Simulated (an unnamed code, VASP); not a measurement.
# One calculation of TlCl, two programs

The input INCAR:

```
SYSTEM = TlCl
PREC = Accurate
ENCUT = 520
EDIFF = 1E-6
ISMEAR = -1
SIGMA = 0.05
LREAL = .False.
LASPH = .True.
NELM = 100
ALGO = Normal
ISIF = 2
LWAVE = .False.
LCHARG = .False.
GGA = RP
NBANDS = 17
```

File KPOINTS:

```
regular mesh
0
Gamma
  7 7 7
  0 0 0
```

POSCAR

```
TlCl
1.0
    0.0000000000      3.2195507644      3.2195507644
    3.2195507644      0.0000000000      3.2195507644
    3.2195507644      3.2195507644      0.0000000000
Tl Cl
1 1
Direct
    0.0000000000      0.0000000000      0.0000000000
    0.5000000000      0.5000000000      0.5000000000
```

The input KPOINTS_OPT:

```
path GXWKGLUWLK,UX
20
line-mode
reciprocal
 0.0000000000  0.0000000000  0.0000000000  G
 0.5000000000  0.0000000000  0.5000000000  X

 0.5000000000  0.0000000000  0.5000000000  X
 0.5000000000  0.2500000000  0.7500000000  W

 0.5000000000  0.2500000000  0.7500000000  W
 0.3750000000  0.3750000000  0.7500000000  K

 0.3750000000  0.3750000000  0.7500000000  K
 0.0000000000  0.0000000000  0.0000000000  G

 0.0000000000  0.0000000000  0.0000000000  G
 0.5000000000  0.5000000000  0.5000000000  L

 0.5000000000  0.5000000000  0.5000000000  L
 0.6250000000  0.2500000000  0.6250000000  U

 0.6250000000  0.2500000000  0.6250000000  U
 0.5000000000  0.2500000000  0.7500000000  W

 0.5000000000  0.2500000000  0.7500000000  W
 0.5000000000  0.5000000000  0.5000000000  L

 0.5000000000  0.5000000000  0.5000000000  L
 0.3750000000  0.3750000000  0.7500000000  K

 0.6250000000  0.2500000000  0.6250000000  U
 0.5000000000  0.0000000000  0.5000000000  X
```

The input input.yaml:

```yaml
crystal:
  lattice:
    - [0.0, 3.2195507644, 3.2195507644]
    - [3.2195507644, 0.0, 3.2195507644]
    - [3.2195507644, 3.2195507644, 0.0]
  atoms:
    - { symbol: Tl, position: [0.0, 0.0, 0.0] }
    - { symbol: Cl, position: [0.5, 0.5, 0.5] }
hamiltonian:
  xc: rpbe
  pseudopotentials: { kind: paw }
kpoints:
  mp_grid: { grid: [7, 7, 7] }
  band_path:
    path:
      - [[0.0, 0.0, 0.0], [0.5, 0.0, 0.5], [0.5, 0.25, 0.75], [0.375, 0.375, 0.75], [0.0, 0.0, 0.0], [0.5, 0.5, 0.5], [0.625, 0.25, 0.625], [0.5, 0.25, 0.75], [0.5, 0.5, 0.5], [0.375, 0.375, 0.75]]
      - [[0.625, 0.25, 0.625], [0.5, 0.0, 0.5]]
    npoints: 14
scf:
  occupations: { method: fermi_dirac, width: 0.05 }
  n_extra_bands: 6
output:
  forces: true
  stress: true
  eigenvalues: true
  fatbands: false
  write_density: true
  write_potential: true
  elf: true
  volumetric_format: npy
```

The cell comes from a database or a generator and needn't be the stable form of this composition.

Alike in both runs: task band structure; functional RPBE; k mesh 7 × 7 × 7; occupations fermi-dirac, width 0.05 eV; no spin polarisation.

```csv
,VASP,unnamed code
version,VASP 6.6.1,unnamed code
potentials or method,"VASP PAW PBE potentials, release 64 (Tl_d, Cl)",unnamed-code PAW
plane-wave cutoff (eV),520,420
valence electrons in the cell,20,20
```

```csv
,VASP,unnamed code,unnamed code less VASP
gap on the k mesh at the Fermi level (eV),2.92,2.92,-0.008
least direct gap on the mesh (eV),2.92,2.92,-0.008
gap along the band path (eV),2.64,2.63,-0.009
pressure (GPa),2.6,2.7,+0.07
```

With one functional, cell and mesh, what is left measures potentials, basis and numerics.

Caveats: spin-orbit coupling is left out, which as a rule narrows the gap of such compounds by several tenths of an eV; the PAW data sets were made with another functional, which shifts forces and pressure a little (VASP); the mesh misses the band edges, which the band path finds closer together (VASP); the k mesh misses the band edges, so the gap on the mesh is wider than the one along the path (unnamed code); the PAW data sets come from PBE, with cores solved anew for the run's functional, which leaves a small shift of forces and pressure (unnamed code). A hybrid or GW would open this gap; RPBE tends to underestimate it.

Run times:

|  | VASP | unnamed code |
| --- | --- | --- |
| wall time | not given | 2.6 s |
| run on | 1 core | 2 threads |
| processor | Intel Xeon 6975P-C (Granite Rapids) | Arm Neoverse V1 |
| launch command | `mpirun -np 1 vasp_std > vasp.out` | `dft run input.yaml --threads 2 --pin off --max-ram 5632MiB --backend cpu --events-out ev --progress --plain --runs-dir out` |

Each run was timed once on a shared host, so it is rough. A run may also have computed things that aren't shown. The unnamed code was a development build.
